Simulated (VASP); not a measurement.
**VASP 6.6.1 run: LiHF₂**

INCAR

```
LREAL = .FALSE.
GGA = AM
NBANDS = 17
ISMEAR = -1
LWAVE = .FALSE.
ISYM = 1
NSW = 0
PREC = Accurate
EDIFF = 1E-7
NELM = 120
ENCUT = 520
LASPH = .TRUE.
ISIF = 2
LCHARG = .FALSE.
SIGMA = 0.02
IBRION = -1
```

KPOINTS

```
KPOINTS created by Atomic Simulation Environment
0
Gamma
10 10 10
0 0 0
```

POSCAR

```
Li H  F
 1.0000000000000000
     1.4677011469565828    0.8473776522687682    4.3644586948175181
    -1.4677011469565828    0.8473776522687682    4.3644586948175181
    -0.0000000000000000   -1.6947553045871482    4.3644586948078867
 Li  H   F
   1   1   2
Cartesian
  0.0000000000000000 -0.0000000000000000  0.0000000000000000
  0.0000000000000001 -0.0000000000248060  6.5466880422214597
 -0.0000000000000000 -0.0000000000205096  5.4127922681767231
  0.0000000000000001 -0.0000000000291023  7.6805838162661981
```

The recommended PBE PAW datasets give the neutral cell 18 valence electrons.

Command

```
mpirun -np 1 vasp_std
```

OSZICAR

```
N       E                     dE             d eps       ncg     rms          rms(c)
DAV:   1     0.808402203835E+02    0.80840E+02   -0.95130E+03  3952   0.105E+03
DAV:   2    -0.155191188394E+02   -0.96359E+02   -0.93693E+02  5085   0.251E+02
DAV:   3    -0.190897571762E+02   -0.35706E+01   -0.35532E+01  4838   0.438E+01
DAV:   4    -0.191776985700E+02   -0.87941E-01   -0.87856E-01  4700   0.735E+00
DAV:   5    -0.191800976330E+02   -0.23991E-02   -0.23989E-02  4637   0.998E-01    0.594E+00
DAV:   6    -0.182284548509E+02    0.95164E+00   -0.18596E+00  4115   0.122E+01    0.211E+00
DAV:   7    -0.181997152962E+02    0.28740E-01   -0.92792E-02  5001   0.270E+00    0.131E+00
DAV:   8    -0.182047047302E+02   -0.49894E-02   -0.44794E-02  4358   0.218E+00    0.167E-01
DAV:   9    -0.182065805282E+02   -0.18758E-02   -0.53911E-03  4288   0.610E-01    0.858E-02
DAV:  10    -0.182071570899E+02   -0.57656E-03   -0.40476E-04  4139   0.195E-01    0.264E-02
DAV:  11    -0.182072528401E+02   -0.95750E-04   -0.10911E-04  4273   0.847E-02    0.169E-02
DAV:  12    -0.182072659700E+02   -0.13130E-04   -0.25156E-05  4149   0.394E-02    0.500E-03
DAV:  13    -0.182072659487E+02    0.21244E-07   -0.95334E-07  5290   0.964E-03
   1 F= -.18207266E+02 E0= -.18207266E+02  d E =-.205185E-11
```

From OUTCAR

```
k-points           NKPTS =    116   k-points in BZ     NKDIM =    116   number of bands    NBANDS=     17

   NELECT =      18.0000    total number of electrons

   dimension x,y,z NGX =    36 NGY =   36 NGZ =   36
   dimension x,y,z NGXF=    72 NGYF=   72 NGZF=   72

  energy-cutoff  :      520.00
  volume of cell :       32.57
      direct lattice vectors                 reciprocal lattice vectors
     1.467701147  0.847377652  4.364458695     0.340668808  0.196685228  0.076374496
    -1.467701147  0.847377652  4.364458695    -0.340668808  0.196685228  0.076374496
     0.000000000 -1.694755305  4.364458695     0.000000000 -0.393370456  0.076374496

 k-points in reciprocal lattice and weights: KPOINTS created by Atomic Simulation Env
   0.00000000  0.00000000  0.00000000       0.001
   0.10000000  0.00000000  0.00000000       0.006
   0.20000000  0.00000000  0.00000000       0.006
   0.30000000  0.00000000  0.00000000       0.006
   0.40000000  0.00000000  0.00000000       0.006
   0.50000000  0.00000000  0.00000000       0.003
   0.10000000  0.10000000  0.00000000       0.006
   0.20000000  0.10000000 -0.00000000       0.012
   ...

 E-fermi :  -2.1426

 k-point     1 :       0.0000    0.0000    0.0000
  band No.  band energies     occupation
      1     -42.2298      2.00000
      2     -23.5771      2.00000
      3     -22.0608      2.00000
      4      -8.3927      2.00000
      5      -3.0132      2.00000
      6      -3.0132      2.00000
      7      -2.8905      2.00000
      8      -2.8040      2.00000
      9      -2.8040      2.00000
     10       5.8955      0.00000
     11      10.5900      0.00000
     12      14.6543      0.00000
     13      16.0406      0.00000
     14      17.6677      0.00000
     15      17.6677      0.00000
     16      21.5304      0.00000
     17      21.5304      0.00000

 k-point     2 :       0.1000    0.0000    0.0000
  band No.  band energies     occupation
      1     -42.2267      2.00000
      2     -23.5474      2.00000
      3     -22.0464      2.00000
      4      -8.3447      2.00000
      5      -3.2851      2.00000
      6      -3.0513      2.00000
      7      -3.0008      2.00000
      8      -2.8419      2.00000
      9      -2.8273      2.00000
     10       6.2012      0.00000
     11      10.9125      0.00000
     12      14.5439      0.00000
     13      15.8660      0.00000
     14      17.5400      0.00000
     15      17.6333      0.00000
     16      19.4454      0.00000
     17      21.5474      0.00000

 k-point     3 :       0.2000    0.0000    0.0000
  band No.  band energies     occupation
      1     -42.2182      2.00000
      2     -23.4664      2.00000
      3     -22.0081      2.00000
      4      -8.2175      2.00000
      5      -3.8800      2.00000
      6      -3.3099      2.00000
      7      -3.1455      2.00000
      8      -2.9438      2.00000
      9      -2.9143      2.00000
     10       6.9758      0.00000
     11      11.7523      0.00000
     12      14.1042      0.00000
     13      15.5926      0.00000
     14      16.9478      0.00000
     15      17.5456      0.00000
     16      17.5660      0.00000
     17      21.4850      0.00000

 ...

  Total        0.6029248      0.6029248      0.9109789     -0.0000000     -0.0000000      0.0000000
  in kB       29.6604322     29.6604322     44.8149182     -0.0000000     -0.0000000      0.0000000
  external PRESSURE =      34.7119275 kB  Pullay stress =       0.0000000 kB

 POSITION                                       TOTAL-FORCE (eV/Angst)
 -----------------------------------------------------------------------------------
      0.00000      0.00000      0.00000        -0.000000     -0.000000      0.000000
      0.00000     -0.00000      6.54669         0.000000     -0.000000      0.000000
      0.00000     -0.00000      5.41279         0.000000      0.000000     -0.119403
      0.00000     -0.00000      7.68058         0.000000     -0.000000      0.119403
 -----------------------------------------------------------------------------------
    total drift:                               -0.000000     -0.000000      0.000000

  FREE ENERGIE OF THE ION-ELECTRON SYSTEM (eV)
  ---------------------------------------------------
  free  energy   TOTEN  =       -18.2072659487 eV

  energy  without entropy=      -18.2072659487  energy(sigma->0) =      -18.20726595
```

It converged. Results: gap between bands v and c on the k mesh 8.50 eV; least direct gap on the k mesh 8.70 eV; pressure 3.5 GPa; largest force 0.12 eV/Å. Band v is the last that the valence electrons fill when counted band by band, and c is the next.

On sound settings PBE gives a gap of 8.44 eV on its mesh and a pressure of 4.6 GPa for the intended cell.

The run took about 93 s on one core of a shared host (Intel Xeon Platinum 8488C) and held 0.22 GiB at most.
